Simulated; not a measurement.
Here is a calculation.

Contents of input.yaml:

```yaml
crystal:
  lattice:
    - [0.0, 2.6653077913, 2.6653077913]
    - [2.6653077913, 0.0, 2.6653077913]
    - [2.6653077913, 2.6653077913, 0.0]
  atoms:
    - { symbol: Co, position: [0.0, 0.0, 0.0], spin: 2.0 }
    - { symbol: Co, position: [0.5, 0.5, 0.5], spin: -1.0 }
    - { symbol: Si, position: [0.25, 0.25, 0.25] }
    - { symbol: Si, position: [0.75, 0.75, 0.75] }
kpoints:
  mp_grid: { grid: [9, 9, 9] }
scf:
  occupations: { method: gaussian, width: 0.01 }
hamiltonian:
  xc: rpbe
  pseudopotentials: { kind: all_electron, lapw: { basis_error: 0.002 } }
  hubbard:
    sites: [{ species: Co, l: d, u_eff: 6 }]
    double_counting: fll
    projectors: ortho-atomic
magnetization:
  spin_polarized: true
output:
  forces: true
  stress: true
  hubbard: {}
relax:
  f_tol: 0.02
  max_steps: 60
  cell: {}
```

Potentials or basis: all-electron LAPW, scalar-relativistic.

Run with:

```sh
$ dft run input.yaml --threads 4 --pin off --max-ram 12288MiB --backend cpu --events-out ev --progress --plain --runs-dir out
```

**Question.** Estimate the space group after relaxing (to 0.05 Å).

**Answer.** Pm-3m (No. 221).

**Question.** Predict the relaxed volume.

**Answer.** 11.53 Å³/atom.

**Question.** Predict the band gap on the k mesh.

**Answer.** None (metal or under the smearing width).

**Question.** Predict the net moment.

**Answer.** 1.96 μB per cell.

Step by step:
| step | energy change (eV) | largest force (eV/Å) | volume (Å³) |
| --- | --- | --- | --- |
| 1 | 0.0000 | 0.0000 | 37.87 |
| 2 | -0.5902 | 0.0000 | 40.69 |
| 3 | -0.8335 | 0.0000 | 43.65 |
| 4 | -0.8545 | 0.0000 | 44.99 |
| 5 | -0.9036 | 0.0000 | 44.99 |
| 6 | -0.9160 | 0.0000 | 46.05 |
| 7 | -0.9160 | 0.0000 | 46.14 |
| 8 | -0.9160 | 0.0000 | 46.14 |
| 9 | -0.9160 | 0.0000 | 46.14 |

Caveat: the k mesh is thin for a metal, which can move the energy by tens of meV per atom; the magnetic state may not be the lowest; the electronic state changed during the relaxation; the volume moved by over 15 %; the U is typed as a test and isn't derived for this compound; the starting moments weren't kept. The state reached can hang on the start; a lower one may exist.

Timing: the RPBE+U cell relaxation behind this (4 atoms in its input) took 5.8 min on 4 threads of Arm Neoverse N1, with a peak memory of 2.1 GiB. The host was shared, so the time is rough. The program was a development build.
